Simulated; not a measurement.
Crystal: Ti2O.

```
Ti O
1.0
     2.91940    0.00000    0.00000
    -1.45970    2.52827    0.00000
     0.00000    0.00000    4.71300
Ti O
2 1
Direct
  0.33333 0.66667 0.72126
  0.66667 0.33333 0.27874
  0.00000 0.00000 0.00000
```

Base run:

```yaml
Program: an electronic-structure code
Functional: PBEsol
Potentials_or_basis: all-electron LAPW, scalar-relativistic
Cutoff: 319 eV (chosen from the basis error)
Basis_error_allowed: 0.002 eV/atom
k_mesh: 10 × 10 × 6
Occupations: fermi-dirac, width 0.05 eV
Spin: no spin polarisation
```

Its results: pressure 4.4 GPa; largest force 1.331 eV/Å.

Question: The run is repeated on the same cell with these changes: functional from PBEsol to r2SCAN. What comes out?

Answer: Pressure 8.9 GPa; largest force 1.052 eV/Å.

Caveats: forces of over 1 eV/Å show positions far from the minimum, so gaps and moduli don't describe the material at rest.

Wall time of the runs with 3 atoms in the input: PBEsol band structure, 16 s; r2SCAN band structure, 17 s. They ran on 2 threads of Arm Neoverse V1. This isn't a like-for-like benchmark. The hosts were shared, so the times are rough. The program was a development build.
